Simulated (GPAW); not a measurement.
# Ru (P6_3/mmc) in GPAW: a series of runs

One crystal, Ru, is run at these levels: PBE+D4, PBEsol+D3(BJ); tasks: relaxation of cell and atoms.

Program: GPAW 26.7.0. These are calculated values, not measurements. Logs are shortened: lines on timing, memory, paths and dates and some standing lists are left out, and cuts for length are marked. The log counts tension as positive stress, the text compression.

### 1 The crystal as given

The structure is hexagonal, space group P6_3/mmc (No. 194). The conventional cell has a = 2.706 Å, b = 2.706 Å, c = 4.282 Å, α = 90.00°, β = 90.00°, γ = 120.00°. Ru (site symmetry -6m2) has 12 Ru at 2.65 to 2.71 Å as nearest neighbours.

### 2 Relaxation of cell and atoms, PBE+D4, target pressure 1 GPa, at which the enthalpy is minimised

File run.py:

```python
from ase import Atoms
from ase.calculators.mixing import SumCalculator
from ase.filters import FrechetCellFilter
from ase.io import write
from ase.optimize import FIRE
from ase.units import GPa
from dftd4.ase import DFTD4
from gpaw import GPAW, PW

atoms = Atoms(['Ru', 'Ru'],
              cell=[[2.7058, 0.0, 0.0],
                    [-1.3529, 2.3432915376, 0.0],
                    [0.0, 0.0, 4.2819]],
              scaled_positions=[[0.6666666667, 0.3333333333, 0.75],
                                [0.3333333333, 0.6666666667, 0.25]],
              pbc=True)

calc = GPAW(mode=PW(600),
            xc='PBE',
            kpts={'size': (11, 11, 6), 'gamma': True},
            occupations={'name': 'fermi-dirac', 'width': 0.05},
            nbands=29,
            convergence={'density': 1e-05, 'forces': 0.0001},
            maxiter=150,
            txt='gpaw.txt')
atoms.calc = SumCalculator([calc, DFTD4(method='pbe')])
opt = FIRE(FrechetCellFilter(atoms, scalar_pressure=1 * GPa), trajectory='relax.traj', logfile='-')
done = opt.run(fmax=0.01, steps=40)
calc.write('gs.gpw')
write('result.traj', atoms)
print('Converged:', done)
print('Cell:', atoms.cell.cellpar().round(4))
print('Volume:', round(atoms.get_volume(), 4))
print(atoms.get_scaled_positions().round(5))
```

Potentials or basis: GPAW PAW data sets (gpaw-data 1.2.1), pw.

On the command line:

```console
OMP_NUM_THREADS=1 python run.py
```

gpaw.txt:

```text
__  _  _
 | _ |_)|_||  |
 |__||  | ||/\| - 26.7.0

Input parameters:
  mode=PW(ecut=600.0),
  convergence={'density': 1e-05, 'forces': 0.0001},
  kpts=MonkhorstPack(size=(11, 11, 6), gamma=True),
  maxiter=150,
  nbands=29,
  occupations=Occupations(name='fermi-dirac', width=0.05),
  xc=XC(name='PBE')

Diagonalizing LCAO Hamiltonian
Converting LCAO to pw mode

          Ru

        Ru

Atoms  # Å, Bohr magnetons
|   | symbol |         x |        y |        z |    initial magnetic moments |
|---|--------|-----------|----------|----------|-----------------------------|
| 0 |     Ru |  1.352900 | 0.781097 | 3.211425 | ( 0.0000,  0.0000,  0.0000) |
| 1 |     Ru | -0.000000 | 1.562194 | 1.070475 | ( 0.0000,  0.0000,  0.0000) |

Unit cell  # Å
| periodic |         x |        y |        z |  lengths |     angles |
|----------|-----------|----------|----------|----------|------------|
|      yes |  2.705800 | 0.000000 | 0.000000 | 2.705800 |  90.000000 |
|      yes | -1.352900 | 2.343292 | 0.000000 | 2.705800 |  90.000000 |
|      yes |  0.000000 | 0.000000 | 4.281900 | 4.281900 | 120.000000 |

Number of symmetries: 12
Symmetry operations  # r_c * U_cc + t_c -> r_c
|    | kind |            matrix            |
|----|------|------------------------------|
|  0 |  σ   |  1, 1, 0,  0,-1, 0,  0, 0, 1 |
|  1 |  S6  |  1, 1, 0, -1, 0, 0,  0, 0,-1 |
|  2 |  E   |  1, 0, 0,  0, 1, 0,  0, 0, 1 |
|  3 |  C2  |  1, 0, 0, -1,-1, 0,  0, 0,-1 |
|  4 |  C2  |  0, 1, 0,  1, 0, 0,  0, 0,-1 |
|  5 |  C3  |  0, 1, 0, -1,-1, 0,  0, 0, 1 |
|  6 |  S6  |  0,-1, 0,  1, 1, 0,  0, 0,-1 |
|  7 |  σ   |  0,-1, 0, -1, 0, 0,  0, 0, 1 |
|  8 |  σ   | -1, 0, 0,  1, 1, 0,  0, 0, 1 |
|  9 |  i   | -1, 0, 0,  0,-1, 0,  0, 0,-1 |
| 10 |  C3  | -1,-1, 0,  1, 0, 0,  0, 0, 1 |
| 11 |  C2  | -1,-1, 0,  0, 1, 0,  0, 0,-1 |
[... 102 lines left out ...]
convergence criteria:
- Maximum integral of absolute [dens]ity change: 1e-05 electrons / valence electron
- Maximum change in the atomic [forces] across last 2 cycles: 0.0001 eV/Ang OR
Maximum error relative to the maximum force is below inf
- Maximum [total energy] change in last 3 cyles: 0.0005 eV / valence electron
- Maximum integral of absolute [eigenst]ate change: 4e-08 eV^2 / valence electron
maximum number of iterations: 150

SCF iterations
|iter     | |      energy | eigst |  dens |force |
|---------|-|-------------|-------|-------|------|
|iter:   1| |  -20.532366 | +0.18 |       |      |
|iter:   2| |  -20.193985 | -2.65 | -1.07 |      |
|iter:   3| |  -18.928810 | -1.66 | -1.12 |      |
|iter:   4| |  -18.923569 | -3.99 | -2.08 |      |
|iter:   5| |  -18.922228c| -3.97 | -2.37 |      |
|iter:   6| |  -18.922251c| -6.50 | -3.63 |      |
|iter:   7| |  -18.922256c| -6.91 | -3.94 |      |
|iter:   8| |  -18.922256c| -7.57c| -4.78 |      |
|iter:   9| |  -18.922256c| -8.62c| -5.49c|      |
|iter:  10| |  -18.922256c| -9.35c| -6.03c|-3.57 |
|iter:  11| |  -18.922256c|-10.10c| -6.52c|-4.70c|

Converged in 11 steps
Energy contributions relative to reference atoms: (reference = -246490.249966)

Energy contributions:
  Kinetic:          -4.986937
  Coulomb:          -2.318177
  Zero:             -0.348200
  External:          0.000000
  Xc:              -11.260556
  Entropy:          -0.016771
  Spinorbit:         0.000000
  ----------------------------
  Free energy:     -18.930641
  Extrapolated:    -18.922256
[... 181 lines left out ...]
convergence criteria:
- Maximum integral of absolute [dens]ity change: 1e-05 electrons / valence electron
- Maximum change in the atomic [forces] across last 2 cycles: 0.0001 eV/Ang OR
Maximum error relative to the maximum force is below inf
- Maximum [total energy] change in last 3 cyles: 0.0005 eV / valence electron
- Maximum integral of absolute [eigenst]ate change: 4e-08 eV^2 / valence electron
maximum number of iterations: 150

SCF iterations
|iter     | |      energy | eigst |  dens |force |
|---------|-|-------------|-------|-------|------|
|iter:   1| |  -18.920337 | -3.36 |       |      |
|iter:   2| |  -18.920023 | -5.96 | -2.61 |      |
|iter:   3| |  -18.919060c| -4.81 | -2.66 |      |
|iter:   4| |  -18.919107c| -6.55 | -3.62 |      |
|iter:   5| |  -18.919131c| -6.68 | -3.85 |      |
|iter:   6| |  -18.919131c| -7.93c| -4.74 |      |
|iter:   7| |  -18.919131c| -7.83c| -5.03c|      |
|iter:   8| |  -18.919131c| -8.97c| -6.17c|-3.95 |
|iter:   9| |  -18.919131c|-10.16c| -6.61c|-4.21c|

Converged in 9 steps
Energy contributions relative to reference atoms: (reference = -246490.249966)

Energy contributions:
  Kinetic:          -4.149579
  Coulomb:          -3.000503
  Zero:             -0.351860
  External:          0.000000
  Xc:              -11.408856
  Entropy:          -0.016666
  Spinorbit:         0.000000
  ----------------------------
  Free energy:     -18.927464
  Extrapolated:    -18.919131
[... 181 lines left out ...]
convergence criteria:
- Maximum integral of absolute [dens]ity change: 1e-05 electrons / valence electron
- Maximum change in the atomic [forces] across last 2 cycles: 0.0001 eV/Ang OR
Maximum error relative to the maximum force is below inf
- Maximum [total energy] change in last 3 cyles: 0.0005 eV / valence electron
- Maximum integral of absolute [eigenst]ate change: 4e-08 eV^2 / valence electron
maximum number of iterations: 150

SCF iterations
|iter     | |      energy | eigst |  dens |force |
|---------|-|-------------|-------|-------|------|
|iter:   1| |  -18.915337 | -2.97 |       |      |
|iter:   2| |  -18.914544 | -5.57 | -2.41 |      |
|iter:   3| |  -18.912091c| -4.41 | -2.46 |      |
|iter:   4| |  -18.912206c| -6.14 | -3.42 |      |
|iter:   5| |  -18.912264c| -6.28 | -3.65 |      |
|iter:   6| |  -18.912264c| -7.53c| -4.54 |      |
|iter:   7| |  -18.912264c| -7.54c| -4.82 |      |
|iter:   8| |  -18.912264c| -8.70c| -6.02c|      |
|iter:   9| |  -18.912264c| -9.90c| -6.46c|-4.10c|

Converged in 9 steps
Energy contributions relative to reference atoms: (reference = -246490.249966)

Energy contributions:
  Kinetic:          -2.794687
  Coulomb:          -4.104003
  Zero:             -0.357974
  External:          0.000000
  Xc:              -11.647351
  Entropy:          -0.016498
  Spinorbit:         0.000000
  ----------------------------
  Free energy:     -18.920513
  Extrapolated:    -18.912264
[... 181 lines left out ...]
convergence criteria:
- Maximum integral of absolute [dens]ity change: 1e-05 electrons / valence electron
- Maximum change in the atomic [forces] across last 2 cycles: 0.0001 eV/Ang OR
Maximum error relative to the maximum force is below inf
- Maximum [total energy] change in last 3 cyles: 0.0005 eV / valence electron
- Maximum integral of absolute [eigenst]ate change: 4e-08 eV^2 / valence electron
maximum number of iterations: 150

SCF iterations
|iter     | |      energy | eigst |  dens |force |
|---------|-|-------------|-------|-------|------|
|iter:   1| |  -18.912350 | -6.50 |       |      |
|iter:   2| |  -18.912350 | -8.00c| -4.26 |      |
|iter:   3| |  -18.912350c| -8.18c| -4.31 |      |
|iter:   4| |  -18.912350c| -8.91c| -4.83 |      |
|iter:   5| |  -18.912350c| -8.66c| -5.11c|      |
|iter:   6| |  -18.912350c| -9.63c| -6.14c|-7.14c|

Converged in 6 steps
Energy contributions relative to reference atoms: (reference = -246490.249966)

Energy contributions:
  Kinetic:          -2.808525
  Coulomb:          -4.092661
  Zero:             -0.358035
  External:          0.000000
  Xc:              -11.644881
  Entropy:          -0.016500
  Spinorbit:         0.000000
  ----------------------------
  Free energy:     -18.920600
  Extrapolated:    -18.912350
[... 31 lines left out ...]
Stress tensor  # eV/Ang^3
|         x |         y |         z |
|-----------|-----------|-----------|
| -0.044268 | -0.000000 |  0.000000 |
| -0.000000 | -0.044268 | -0.000000 |
|  0.000000 | -0.000000 | -0.045583 |

Forces  # eV/Ang
|       x |       y |        z |
|---------|---------|----------|
| 0.00000 | 0.00000 | -0.00000 |  # Ru   0
| 0.00000 | 0.00000 |  0.00000 |  # Ru   1

Interpolating wave functions to new cell

          Ru

        Ru

Atoms  # Å, Bohr magnetons
|   | symbol |         x |        y |        z |    initial magnetic moments |
|---|--------|-----------|----------|----------|-----------------------------|
| 0 |     Ru |  1.348225 | 0.778398 | 3.200519 | ( 0.0000,  0.0000,  0.0000) |
| 1 |     Ru | -0.000000 | 1.556796 | 1.066841 | ( 0.0000,  0.0000,  0.0000) |
[... 126 lines left out ...]
convergence criteria:
- Maximum integral of absolute [dens]ity change: 1e-05 electrons / valence electron
- Maximum change in the atomic [forces] across last 2 cycles: 0.0001 eV/Ang OR
Maximum error relative to the maximum force is below inf
- Maximum [total energy] change in last 3 cyles: 0.0005 eV / valence electron
- Maximum integral of absolute [eigenst]ate change: 4e-08 eV^2 / valence electron
maximum number of iterations: 150

SCF iterations
|iter     | |      energy | eigst |  dens |force |
|---------|-|-------------|-------|-------|------|
|iter:   1| |  -18.912522 | -5.94 |       |      |
|iter:   2| |  -18.912522 | -7.56c| -4.07 |      |
|iter:   3| |  -18.912521c| -7.71c| -4.12 |      |
|iter:   4| |  -18.912521c| -8.51c| -4.77 |      |
|iter:   5| |  -18.912521c| -8.20c| -5.03c|      |
|iter:   6| |  -18.912521c| -9.19c| -6.02c|-6.08c|

Converged in 6 steps
Energy contributions relative to reference atoms: (reference = -246490.249966)

Energy contributions:
  Kinetic:          -2.836116
  Coulomb:          -4.070127
  Zero:             -0.357971
  External:          0.000000
  Xc:              -11.640055
  Entropy:          -0.016503
  Spinorbit:         0.000000
  ----------------------------
  Free energy:     -18.920772
  Extrapolated:    -18.912521
[... 181 lines left out ...]
convergence criteria:
- Maximum integral of absolute [dens]ity change: 1e-05 electrons / valence electron
- Maximum change in the atomic [forces] across last 2 cycles: 0.0001 eV/Ang OR
Maximum error relative to the maximum force is below inf
- Maximum [total energy] change in last 3 cyles: 0.0005 eV / valence electron
- Maximum integral of absolute [eigenst]ate change: 4e-08 eV^2 / valence electron
maximum number of iterations: 150

SCF iterations
|iter     | |      energy | eigst |  dens |force |
|---------|-|-------------|-------|-------|------|
|iter:   1| |  -18.912740 | -5.70 |       |      |
|iter:   2| |  -18.912740 | -8.32c| -3.95 |      |
|iter:   3| |  -18.912737c| -7.48c| -4.00 |      |
|iter:   4| |  -18.912737c| -8.30c| -4.72 |      |
|iter:   5| |  -18.912737c| -7.96c| -4.97 |      |
|iter:   6| |  -18.912737c| -8.97c| -5.93c|      |
|iter:   7| |  -18.912737c| -9.58c| -6.23c|-5.88c|

Converged in 7 steps
Energy contributions relative to reference atoms: (reference = -246490.249966)

Energy contributions:
  Kinetic:          -2.875100
  Coulomb:          -4.038342
  Zero:             -0.357727
  External:          0.000000
  Xc:              -11.633315
  Entropy:          -0.016507
  Spinorbit:         0.000000
  ----------------------------
  Free energy:     -18.920990
  Extrapolated:    -18.912737
[... 181 lines left out ...]
convergence criteria:
- Maximum integral of absolute [dens]ity change: 1e-05 electrons / valence electron
- Maximum change in the atomic [forces] across last 2 cycles: 0.0001 eV/Ang OR
Maximum error relative to the maximum force is below inf
- Maximum [total energy] change in last 3 cyles: 0.0005 eV / valence electron
- Maximum integral of absolute [eigenst]ate change: 4e-08 eV^2 / valence electron
maximum number of iterations: 150

SCF iterations
|iter     | |      energy | eigst |  dens |force |
|---------|-|-------------|-------|-------|------|
|iter:   1| |  -18.912991 | -5.51 |       |      |
|iter:   2| |  -18.912990 | -8.14c| -3.89 |      |
|iter:   3| |  -18.912986c| -7.36 | -3.94 |      |
|iter:   4| |  -18.912987c| -8.14c| -4.67 |      |
|iter:   5| |  -18.912987c| -7.84c| -4.93 |      |
|iter:   6| |  -18.912987c| -8.83c| -5.86c|      |
|iter:   7| |  -18.912987c| -9.45c| -6.15c|-5.86c|

Converged in 7 steps
Energy contributions relative to reference atoms: (reference = -246490.249966)

Energy contributions:
  Kinetic:          -2.919093
  Coulomb:          -4.002463
  Zero:             -0.357539
  External:          0.000000
  Xc:              -11.625635
  Entropy:          -0.016512
  Spinorbit:         0.000000
  ----------------------------
  Free energy:     -18.921242
  Extrapolated:    -18.912987
[... 38 lines left out ...]
Forces  # eV/Ang
|        x |        y |        z |
|----------|----------|----------|
| -0.00000 | -0.00000 |  0.00000 |  # Ru   0
|  0.00000 |  0.00000 | -0.00000 |  # Ru   1

# Writing to gs.gpw (mode='')
```

It took 2.4 min on 1 thread of Arm Neoverse V2, shared host; peak memory 0.3 GiB.

Results:

* Free energy: -19.9817 eV
* Relaxed volume: 13.44 Å³/atom
* Relaxed cell: a = 2.697 Å, b = 2.697 Å, c = 4.268 Å, α = 90.00°, β = 90.00°, γ = 120.00°
* Space group after relaxing (to 0.05 Å): P6_3/mmc (No. 194)
* Energy change on relaxing (the enthalpy is what falls): -0.3 meV/atom
* Ionic steps: 7
* Pressure after relaxing: 1.0 GPa
* Band gap on the k mesh: none (metal or under the smearing width)
* Dispersion energy per atom: -0.530 eV

Stress tensor (GPa, compression positive):
```
0.99 0.00 0.00
0.00 0.99 0.00
0.00 0.00 1.09
```

Step by step:
| step | energy change (eV) | largest force (eV/Å) | pressure (GPa) | volume (Å³) |
| --- | --- | --- | --- | --- |
| 1 | 0.0000 | 0.0000 | -2.19 | 27.15 |
| 2 | -0.0009 | 0.0000 | -0.90 | 27.04 |
| 3 | -0.0005 | 0.0000 | 1.22 | 26.87 |
| 4 | -0.0005 | 0.0000 | 1.20 | 26.87 |
| 5 | -0.0006 | 0.0000 | 1.15 | 26.87 |
| 6 | -0.0006 | 0.0000 | 1.09 | 26.88 |
| 7 | -0.0006 | 0.0000 | 1.02 | 26.88 |

Final structure:
```
CELL_PARAMETERS angstrom
2.69668 0.00000 0.00000
-1.34834 2.33539 0.00000
0.00000 0.00000 4.26827
ATOMIC_POSITIONS crystal
Ru 0.66667 0.33333 0.75000
Ru 0.33333 0.66667 0.25000
```

Levels at points of the mesh, in eV from the Fermi level:
```
           k point  band 12  band 13  band 14  band 15  band 16  band 17  band 18  band 19  band 20  band 21
(0.00, 0.00, 0.00)    -2.55    -2.38    -1.87    -1.87    -1.34    -1.34     1.26     1.26     1.40    10.51
(0.00, 0.00, 0.50)    -2.72    -2.72    -2.72    -2.65    -2.65     0.62     0.62     0.62     0.62    14.84
```

Caveat: the real-space grid changes only in steps as the cell moves; pairwise dispersion overbinds metals, which lowers pressure and volume.

### 3 Relaxation of cell and atoms, PBEsol+D3(BJ)

File run.py:

```python
from ase.calculators.mixing import SumCalculator
from ase.filters import FrechetCellFilter
from ase.io import read, write
from ase.optimize import BFGS
from dftd3.ase import DFTD3
from gpaw import GPAW, PW, setup_paths

setup_paths.insert(0, '.')

atoms = read('POSCAR')

calc = GPAW(mode=PW(600),
            xc='PBEsol',
            kpts={'size': (11, 11, 6), 'gamma': True},
            occupations={'name': 'fermi-dirac', 'width': 0.05},
            nbands=29,
            convergence={'density': 1e-05, 'forces': 0.0001},
            maxiter=150,
            txt='gpaw.txt')
atoms.calc = SumCalculator([calc, DFTD3(method='pbesol', damping='d3bj')])
opt = BFGS(FrechetCellFilter(atoms), trajectory='relax.traj', logfile='-')
done = opt.run(fmax=0.02, steps=100)
calc.write('gs.gpw')
write('result.traj', atoms)
print('Converged:', done)
print('Cell:', atoms.cell.cellpar().round(4))
print('Volume:', round(atoms.get_volume(), 4))
print(atoms.get_scaled_positions().round(5))
```

File POSCAR:

```
Ru
1.0
    2.7058000000      0.0000000000      0.0000000000
   -1.3529000000      2.3432915376      0.0000000000
    0.0000000000      0.0000000000      4.2819000000
Ru
2
Direct
    0.6666666667      0.3333333333      0.7500000000
    0.3333333333      0.6666666667      0.2500000000
```

Potentials or basis: PAW data sets generated in the run's folder for this functional, pw.

On the command line:

```console
gpaw-setup -f PBEsol Ru
OMP_NUM_THREADS=1 python run.py
```

Run time: 2.1 min. Hardware: 1 thread of Arm Neoverse V2, shared host; peak memory 0.3 GiB.

The run converged. Its results:

```
Free energy                            : -22.0257 eV
Relaxed volume                         : 13.01 Å³/atom
Relaxed cell                           : a = 2.667 Å, b = 2.667 Å, c = 4.223 Å, α = 90.00°, β = 90.00°, γ = 120.00°
Space group after relaxing (to 0.05 Å) : P6_3/mmc (No. 194)
Energy gained by relaxing              : 24.9 meV/atom
Ionic steps                            : 5
Pressure after relaxing                : 0.0 GPa
Band gap on the k mesh                 : none (metal or under the smearing width)
Dispersion energy per atom             : -0.620 eV
```

Stress tensor (GPa, compression positive):
```
-0.12  0.00  0.00
 0.00 -0.12  0.00
 0.00  0.00  0.11
```

The path:
| step | energy change (eV) | largest force (eV/Å) | pressure (GPa) | volume (Å³) |
| --- | --- | --- | --- | --- |
| 1 | 0.0000 | 0.0000 | -14.01 | 27.15 |
| 2 | -0.0419 | 0.0000 | -5.98 | 26.47 |
| 3 | -0.0497 | 0.0000 | 0.38 | 25.99 |
| 4 | -0.0498 | 0.0000 | 0.00 | 26.02 |
| 5 | -0.0498 | 0.0000 | -0.05 | 26.02 |

Final structure:
```
Ru
1.0
     2.66728    0.00000    0.00000
    -1.33364    2.30993    0.00000
     0.00000    0.00000    4.22333
Ru
2
Direct
  0.66667 0.33333 0.75000
  0.33333 0.66667 0.25000
```

Levels at points of the mesh, in eV from the Fermi level:
```tsv
k point	band 13	band 14	band 15	band 16	band 17	band 18	band 19	band 20
(0.00, 0.00, 0.00)	-2.51	-1.97	-1.97	-1.40	-1.40	1.33	1.33	1.38
(0.00, 0.00, 0.50)	-2.86	-2.86	-2.79	-2.79	0.66	0.66	0.66	0.66
```

Caveat: the real-space grid changes only in steps as the cell moves; pairwise dispersion overbinds metals, which lowers pressure and volume.
